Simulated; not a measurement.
SnTe: the effect of functional

SnTe:

```
Te Sn
1.0
     3.82499    0.00000    0.00000
     0.00000    3.82499    0.00000
     0.00000    0.00000    3.82499
Te Sn
1 1
Direct
  0.50000 0.50000 0.50000
  0.00000 0.00000 0.00000
```

Measurements of this composition are mostly on another form, of space group No. 225.

The cell isn't the ideal one: volume scaled by 0.94.

Alike in all runs:

- Program: an electronic-structure code
- Task: single point
- Potentials or basis: all-electron LAPW, scalar-relativistic
- Basis error allowed: 0.001 eV/atom
- k mesh: 7 × 7 × 7
- Occupations: fermi-dirac, width 0.05 eV
- Spin: no spin polarisation

**Question.** One run gave: pressure -2.7 GPa. Which functional did it use?
A. r2SCAN
B. PBEsol
C. LDA

**Answer.** C.

```csv
functional,cutoff,pressure (GPa)
LDA,162 eV (chosen from the basis error),-2.7
PBEsol,161 eV (chosen from the basis error),-1.6
r2SCAN,161 eV (chosen from the basis error),1.0
```

Wall-clock times with 2 atoms in the input: LDA single point, 3.1 s; PBEsol single point, 3.6 s; r2SCAN single point, 5.6 s. They ran on one thread of Intel Xeon 6975P-C (Granite Rapids). Each time covers all that its run computed. The hosts were shared, and the program was a development build.
